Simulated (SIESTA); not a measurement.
# Mg2Ge (Fm-3m) in SIESTA: a series of runs, part 2 of 2

SIESTA 5.4.2.

## 3. Band structure, LDA

The input, Mg2Ge.fdf:

```
SystemName                      Mg2Ge
SystemLabel                     Mg2Ge
NumberOfSpecies                 2
NumberOfAtoms                   3
%block ChemicalSpeciesLabel
  1  32 Ge
  2  12 Mg
%endblock ChemicalSpeciesLabel

LatticeConstant                 1.0 Ang
%block LatticeVectors
     0.0000000000     3.1890000000     3.1890000000
     3.1890000000     0.0000000000     3.1890000000
     3.1890000000     3.1890000000     0.0000000000
%endblock LatticeVectors
AtomicCoordinatesFormat         Fractional
%block AtomicCoordinatesAndAtomicSpecies
     0.0000000000     0.0000000000     0.0000000000  1  Ge
     0.7500000000     0.7500000000     0.7500000000  2  Mg
     0.2500000000     0.2500000000     0.2500000000  2  Mg
%endblock AtomicCoordinatesAndAtomicSpecies

%block kgrid.MonkhorstPack
    7   0   0  0.0
    0   7   0  0.0
    0   0   7  0.0
%endblock kgrid.MonkhorstPack
XC.Functional                   LDA
XC.Authors                      PW92
PAO.BasisSize                   DZP
PAO.EnergyShift                 0.003 Ry
Mesh.Cutoff                     800 Ry
OccupationFunction              FD
ElectronicTemperature           0.05 eV
MaxSCFIterations                120
SCF.MustConverge                false
SCF.Mixer.Method                Pulay
SCF.Mixer.Weight                0.25
SCF.Mixer.History               8
SCF.DM.Tolerance                5.0e-05
SCF.H.Tolerance                 1.0e-03 eV
WriteForces                     true
Charge.Mulliken                 end
BandLinesScale                  ReciprocalLatticeVectors
%block BandLines
    1    0.000000   0.000000   0.000000  \Gamma
   12    0.500000   0.000000   0.500000  X
    6    0.500000   0.250000   0.750000  W
    4    0.375000   0.375000   0.750000  K
   13    0.000000   0.000000   0.000000  \Gamma
   11    0.500000   0.500000   0.500000  L
    8    0.625000   0.250000   0.625000  U
    4    0.500000   0.250000   0.750000  W
    9    0.500000   0.500000   0.500000  L
    8    0.375000   0.375000   0.750000  K
    1    0.625000   0.250000   0.625000  U
    4    0.500000   0.000000   0.500000  X
%endblock BandLines
%block PAO.Basis
  Ge 4
  n=4 0 2
    5.960 0.000
  n=4 1 2
    8.098 0.000
  n=3 2 2
    3.189 0.000
  n=4 2 1
    8.098
  Mg 4
  n=2 0 2
    2.614 0.000
  n=3 0 2
    8.196 0.000
  n=2 1 2
    2.949 0.000
  n=3 1 1
    8.196
%endblock PAO.Basis
```

Potentials or basis: PseudoDojo 0.4 standard (LDA files), DZP (energy shift 0.003 Ry; two zetas on semicore shells).

Launch:

```
$ siesta < Mg2Ge.fdf > Mg2Ge.out 2>&1
```

Mg2Ge.out:

```text
Version         : 5.4.2

[... 6 lines left out ...]
 NOTE: Please see the manual for full details and compatibility measures.

reinit: Reading from standard input
reinit: Dumping input in INPUT_TMP.86092
************************** Dump of input data file ****************************
SystemName                      Mg2Ge
SystemLabel                     Mg2Ge
NumberOfSpecies                 2
NumberOfAtoms                   3
%block ChemicalSpeciesLabel
  1  32 Ge
  2  12 Mg
%endblock ChemicalSpeciesLabel
LatticeConstant                 1.0 Ang
%block LatticeVectors
     0.0000000000     3.1890000000     3.1890000000
     3.1890000000     0.0000000000     3.1890000000
     3.1890000000     3.1890000000     0.0000000000
%endblock LatticeVectors
AtomicCoordinatesFormat         Fractional
%block AtomicCoordinatesAndAtomicSpecies
     0.0000000000     0.0000000000     0.0000000000  1  Ge
     0.7500000000     0.7500000000     0.7500000000  2  Mg
     0.2500000000     0.2500000000     0.2500000000  2  Mg
%endblock AtomicCoordinatesAndAtomicSpecies
%block kgrid.MonkhorstPack
    7   0   0  0.0
    0   7   0  0.0
    0   0   7  0.0
%endblock kgrid.MonkhorstPack
[... 726 lines left out ...]

siesta: Cell volume =         64.862481 Ang**3

siesta: Pressure (static):
siesta:                Solid            Molecule  Units
siesta:          -0.00008919         -0.00008919  Ry/Bohr**3
siesta:          -0.00818913         -0.00818913  eV/Ang**3
siesta:         -13.12043307        -13.12043307  kBar

Basis Enthalpy Calculation:
    Basis Pressure for species 1(Ge) :      0.2000000 GPa
    Basis Pressure for species 2(Mg) :      0.2000000 GPa

    Orbital volume contribution        =           3.257750 eV
    (Free)E + p_basis*V_orbitals       =       -5650.653039 eV
    (Free)Eharris+ p_basis*V_orbitals  =       -5650.653039 eV

mulliken: Atomic and Orbital Populations:

Species: Ge
Atom  Qatom  Qorb
               4s      4s      4py     4pz     4px     4py     4pz     4px
               3dxy    3dyz    3dz2    3dxz    3dx2-y2 3dxy    3dyz    3dz2
               3dxz    3dx2-y2 4dxy    4dyz    4dz2    4dxz    4dx2-y2
   1 14.718   1.664  -0.043   0.761   0.761   0.761   0.212   0.212   0.212
              2.011   2.011   2.006   2.011   2.006  -0.003  -0.003  -0.002

             -0.003  -0.002   0.082   0.082  -0.052   0.082  -0.052

Species: Mg
Atom  Qatom  Qorb
               2s      2s      3s      3s      2py     2pz     2px     2py
               2pz     2px     3py     3pz     3px
   2  9.641   1.946   0.034  -0.046   0.321   1.975   1.975   1.975   0.043
              0.043   0.043   0.445   0.445   0.445
   3  9.641   1.946   0.034  -0.046   0.321   1.975   1.975   1.975   0.043
              0.043   0.043   0.445   0.445   0.445

mulliken: Qtot =       34.000

Mulliken Atomic Populations:
Atom #   charge [q] valence [e]  Species
     1    -0.717697   14.717697  Ge
     2     0.358848    9.641152  Mg
     3     0.358848    9.641152  Mg
 Total     0.000000

Job completed
```

What came out:

```yaml
Free_energy: -5653.9108 eV
Pressure: -1.3 GPa
Band_gap_on_the_k_mesh: 0.23 eV, indirect (least direct gap 0.81 eV)
Band_gap_along_the_path: 0.10 eV, indirect (least direct gap 0.81 eV)
```

Levels at the corners of the path, in eV from the valence-band top:
| point | band 14 | band 15 | band 16 | band 17 | band 18 | band 19 | band 20 | band 21 |
| --- | --- | --- | --- | --- | --- | --- | --- | --- |
| Γ | -10.06 | 0.00 | 0.00 | 0.00 | 0.81 | 2.60 | 2.60 | 2.60 |
| X | -8.25 | -4.86 | -2.26 | -2.26 | 0.10 | 0.20 | 8.39 | 8.39 |
| W | -8.24 | -3.99 | -3.99 | -2.93 | 3.02 | 3.71 | 3.71 | 3.80 |
| K | -8.30 | -4.42 | -3.79 | -1.91 | 0.53 | 3.12 | 6.46 | 6.59 |
| Γ | -10.06 | 0.00 | 0.00 | 0.00 | 0.81 | 2.60 | 2.60 | 2.60 |
| L | -8.77 | -5.17 | -0.91 | -0.91 | 0.67 | 2.67 | 2.67 | 5.23 |
| U | -8.30 | -4.42 | -3.79 | -1.91 | 0.53 | 3.12 | 6.46 | 6.59 |
| W | -8.24 | -3.99 | -3.99 | -2.93 | 3.02 | 3.71 | 3.71 | 3.80 |
| L | -8.77 | -5.17 | -0.91 | -0.91 | 0.67 | 2.67 | 2.67 | 5.23 |
| K | -8.30 | -4.42 | -3.79 | -1.91 | 0.53 | 3.12 | 6.46 | 6.59 |
| U | -8.30 | -4.42 | -3.79 | -1.91 | 0.53 | 3.12 | 6.46 | 6.59 |
| X | -8.25 | -4.86 | -2.26 | -2.26 | 0.10 | 0.20 | 8.39 | 8.39 |

Caveat: the mesh misses the band edges, which the band path finds closer together; the basis of atomic orbitals isn't converged, which shifts pressures, moduli and gaps.
